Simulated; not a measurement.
**InTe: computed properties**

Computed with DFT PBE, scalar-relativistic, plane waves, PAW.

Plane waves to 420 eV, a k mesh through Γ of 12×12×12 on the computed 2-atom cell and Gaussian smearing (0.10 eV); no spin polarisation.

The structure is relaxed at this level of theory with its symmetry kept. Whether it is the stable form of this composition wasn't checked.

Space group Pm-3m (No. 221). a = 3.883 Å, b = 3.883 Å, c = 3.883 Å, α = 90.00°, β = 90.00°, γ = 90.00°
```
atom site symmetry x y z
  In    1a m-3m  0.0000  0.0000  0.0000
  Te    1b m-3m  0.5000  0.5000  0.5000
```

```json
{"Space group": "Pm-3m (No. 221)", "Volume per atom": "29.28 Å³", "Formation energy from the elements' standard states (uncorrected)": "-0.078 eV/atom", "Kohn–Sham band gap": "none (metal)", "Density of states at the Fermi level": "1.32 states/eV per cell", "Löwdin character within 0.5 eV of the Fermi level": "Te 5p 70 %, In 5s 16 %, In 5p 12 %", "Bulk modulus": "37 GPa", "Its pressure derivative": "4.7", "Bader charges (e)": "In (1 in the cell) 0.56, Te (1 in the cell) -0.56"}
```

Spin-orbit coupling is left out, which matters for the bands of heavy elements.

Run times: 11 of the runs behind this took 3.6 to 31 s of wall time each (median 4.4 s), on one thread of Arm Neoverse V2 (where recorded). For example: PBE single point (8 runs), 3.6 to 20 s each; PBE cell relaxation, 14 s. This isn't a like-for-like benchmark. Some hosts were shared, so the times are rough. The program was a development build.
